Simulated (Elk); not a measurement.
**GdRh (Pm-3m): Kerr rotation and ellipticity**

```xyz
2
Lattice="3.4350 0.0000 0.0000 0.0000 3.4350 0.0000 0.0000 0.0000 3.4350" Properties=species:S:1:pos:R:3 pbc="T T T"
Gd    0.0000    0.0000    0.0000
Rh    1.7175    1.7175    1.7175
```

The source of the geometry is a structure as deposited in COD; atoms and cell stay fixed.

Settings: LDA, 7×7×7 k mesh, Fermi–Dirac smearing of 0.03 eV. Elk is version 11.2.3 with local patches, all-electron APW+lo. Site moments are integrated in spheres about the atoms. Seed fields start moments on Gd1↑.

Spin–orbit coupling is on, with moments along z. The ground state is converged again, to looser thresholds, on a 11×11×11 mesh, where the moments are read and the optical conductivity of independent particles is summed with a Lorentzian width of 0.5 eV and a Drude term of the same width. θ + iε = −σxy/(σxx √(1 + 4πiσxx/ω)) for light along z, polarised along x, and the spin magnetisation along +z, which has the majority spins' angular momentum along −z.

```tsv
ħω (eV)	rotation θ (°)	ellipticity ε (°)	Re σxx (10¹⁵ s⁻¹)	ω Im σxy (10³⁰ s⁻²)
0.30	-0.020	+0.049	6.92	+0.002
0.50	-0.042	+0.092	5.80	+0.014
0.70	-0.104	+0.128	5.22	+0.053
0.90	-0.194	+0.110	4.93	+0.130
1.10	-0.256	+0.027	4.68	+0.205
1.30	-0.246	-0.082	4.44	+0.225
1.50	-0.169	-0.153	4.26	+0.186
1.70	-0.076	-0.161	4.19	+0.125
1.90	+0.002	-0.120	4.24	+0.058
2.10	+0.046	-0.040	4.33	-0.014
2.29	+0.034	+0.058	4.48	-0.069
2.49	-0.046	+0.135	4.67	-0.061
2.69	-0.165	+0.140	4.82	+0.054
2.89	-0.255	+0.062	4.94	+0.233
3.09	-0.262	-0.038	5.08	+0.359
3.29	-0.224	-0.092	5.22	+0.394
3.49	-0.196	-0.107	5.31	+0.396
3.69	-0.192	-0.117	5.37	+0.420
3.89	-0.204	-0.143	5.38	+0.479
4.09	-0.209	-0.199	5.34	+0.542
4.29	-0.177	-0.278	5.25	+0.535
4.49	-0.091	-0.341	5.17	+0.401
4.69	+0.023	-0.356	5.10	+0.168
4.89	+0.136	-0.318	5.03	-0.101
5.09	+0.228	-0.233	4.95	-0.353
5.29	+0.272	-0.107	4.88	-0.516
5.49	+0.246	+0.020	4.87	-0.530
5.69	+0.170	+0.111	4.88	-0.418
5.89	+0.064	+0.156	4.87	-0.192
6.09	-0.047	+0.138	4.82	+0.086
6.29	-0.122	+0.066	4.74	+0.293
6.49	-0.148	-0.030	4.63	+0.363
6.68	-0.110	-0.131	4.47	+0.235
6.88	-0.010	-0.182	4.23	-0.068
```

**Question.** What spin and orbital moments go with this spectrum?

**Answer.** Site moments (μB): Gd1 6.89, Rh2 -0.03. Cell moment 6.97 μB. Orbital moments in the spheres (μB, signed like the spin moments): Gd1 +0.078, Rh2 0.000.

Elk makes no search for lower states. An unnamed-code run of the same cell ends with similar spin moments, but no second code checked the orbital moments or the optical spectrum, which moves with the basis, the empty states and the mesh. Without U a semilocal functional puts the f levels too near the Fermi level, which can change moments and the order of magnetic states; site and cell moments are spin moments. With open f shells a run can end in a state that isn't the lowest. Elk adds the coupling by second variation, which makes splittings of heavy p states low. None of this fixes the real material's magnetic order: only patterns that fit the cell were computed, at zero temperature, with a functional that can overstate moments.

The Elk run behind this (2 atoms in its input) took 3.2 min (wall time) on 2 threads of Arm Neoverse V2. The command was `OMP_NUM_THREADS=2 elk`. The host was shared with other jobs.
